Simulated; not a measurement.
A crystal relaxed with r2SCAN has space group Pm-3m (No. 221) and a = 4.834 Å.

```tsv
atom	site	x	y	z
Xx	1b	0.5000	0.5000	0.5000
Pb	1a	0.0000	0.0000	0.0000
F	3d	0.5000	0.0000	0.0000
```

With r2SCAN the gap is 3.19 eV and direct, at R. With HSE06 the gap is 3.82 eV and direct, at R. PBE gives a direct gap of 2.79 eV at R. Meshes: r2SCAN 6×6×6, HSE06 4×4×4, PBE 6×6×6. r2SCAN's ε∞ is 2.8 in all directions.

**Question.** Which element is Xx?
A. K
B. Rb
C. Cs
D. Li

**Answer.** C. Xx is Cs: CsPbF3 (started from an entry of an open crystallographic database). Cs has 12 F at 3.42 Å; Pb has 6 F at 2.42 Å; F has 2 Pb at 2.42 Å and 4 Cs at 3.42 Å.

(Simulation; spin polarisation is off.)

Spin-orbit coupling is left out; in compounds of Pb, Bi, Tl or Hg it can lower a gap by up to about 1 eV, split its edges or invert the bands.

The meshes of the hybrids are coarse, so their gaps aren't converged to the digits shown.

Timing: 8 timed runs behind this (inputs of 5 atoms) needed 2.2 to 86 s of wall time each (median 13 s), on 2 threads of AMD EPYC 7R13 (Zen 3), plus one NVIDIA H100 GPU for 2 of the runs. The hosts were shared with other jobs. The program was a development build.
